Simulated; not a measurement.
Debugging relaxations under a series of pressures of FeO, space group R-3m (unnamed code's Python interface).

`feo.py`:
```python
"""Volume and enthalpy of FeO against pressure."""

import dft as az
import numpy as np

params = {
    "xc": "pbe",
    "kgrid": (13, 13, 13),
    "filling": "fermi_dirac",
    "width_ev": 0.1,
}

def edges_and_angles(cell):
    cell = np.asarray(cell)
    a, b, c = np.linalg.norm(cell, axis=1)
    cosines = cell[1] @ cell[2] / (b * c), cell[0] @ cell[2] / (a * c), cell[0] @ cell[1] / (a * b)
    return (a, b, c, *np.degrees(np.arccos(cosines)))

vectors = np.array([
    [1.51882, 0.87689, 2.51958],
    [-1.51882, 0.87689, 2.51958],
    [0.0, -1.75378, 2.51958],
])
feo = (
    az.Lattice.of(vectors)
    .atom("Fe", [0.0, 0.0, 0.0])
    .atom("O", [0.5, 0.5, 0.5])
    .moments(Fe=3.5)
)

calc = feo.calculation()
calc = calc.functional(params["xc"])
calc = calc.pseudopotentials("paw")
calc = calc.basis(19 * az.Ha)
calc = calc.kpoints(*params["kgrid"])
calc = calc.occupations(params["filling"], width=params["width_ev"])

# H = F + PV, with 1 GPa A^3 = 1/160.21766 eV
rows = []
for pressure in [0, 2, 4, 6, 8]:
    outcome = calc.relax(cell=True, pressure=pressure, max_steps=30).run()
    cell = outcome.lattice.cell_ang
    n_atoms = len(outcome.lattice.sites)
    volume = abs(np.linalg.det(cell)) / n_atoms
    enthalpy = outcome.report["free_energy_ev"] / n_atoms + pressure * volume / 160.21766
    rows.append((pressure, volume, enthalpy, *edges_and_angles(cell)))
    print(f"{pressure} GPa done: {volume:.4f} A^3/atom")

print(" P (GPa)  V (A^3/atom)  H (eV/atom)     a       b       c")
for row in rows:
    print("{:8.1f} {:12.4f} {:14.5f} {:7.4f} {:7.4f} {:7.4f}".format(*row[:6]))
p, v = np.array([row[0] for row in rows], float), np.array([row[1] for row in rows])
print("mean bulk modulus between rows (GPa):", np.round(-np.diff(p) / np.diff(np.log(v)), 1))
```

Output of `python feo.py`:
```text
Traceback (most recent call last):
  File "feo.py", line 41, in <module>
    outcome = calc.relax(cell=True, pressure=pressure, max_steps=30).run()
  ...
dft.RefusalError: inconsistent input (magnetization.spin_polarized): false but per-atom `spin:`, `per_species`, `initial_magnetization`, `magnetic_field`, or `spin_locking` is set
```
(Library frames cut from the traceback.)

Find the fault and give the corrected script.

The fault: starting moments are set with no spin treatment. Mended:

```diff
--- before
+++ after
@@ -36,2 +36,3 @@
 calc = calc.occupations(params["filling"], width=params["width_ev"])
+calc = calc.spin("collinear")
```

The mended script runs so:

```console
$ python feo.py
0 GPa done: 10.0106 A^3/atom
2 GPa done: 9.9054 A^3/atom
4 GPa done: 9.8043 A^3/atom
6 GPa done: 9.7083 A^3/atom
8 GPa done: 9.6168 A^3/atom
 P (GPa)  V (A^3/atom)  H (eV/atom)     a       b       c
     0.0      10.0106    -2523.57457  3.0481  3.0481  3.0481
     2.0       9.9054    -2523.45027  3.0375  3.0375  3.0375
     4.0       9.8043    -2523.32725  3.0270  3.0270  3.0270
     6.0       9.7083    -2523.20547  3.0170  3.0170  3.0170
     8.0       9.6168    -2523.08486  3.0076  3.0076  3.0076
mean bulk modulus between rows (GPa): [189.2 195.  203.3 211.2]
```

Absolute energies stand on the zero of these potentials, so only differences at equal settings mean something. The magnetic order follows from the starting moments and needn't be the lowest. At a fixed pressure a relaxation lowers the enthalpy F + PV, while F alone can rise. Within a few hundredths of an angstrom the cell has the higher group Fm-3m; the lower one is a small distortion. With one magnetic atom the cell can hold only ferromagnetic order. The cell relaxed to the group Fm-3m; tensors and edges are in the axes of the typed cell. Without a Hubbard U or exact exchange, semilocal functionals often make such 3d compounds metallic or too weakly gapped. The structure is a deposited one; some such entries were measured under pressure or heat, so a shift against it needn't be the functional's error alone. Symmetry holds the cell in this phase, whether or not it is the stable one at each pressure. Hardware and time: 9.1 min on 1 thread of Arm Neoverse N1 (shared host), peak memory 0.56 GiB.
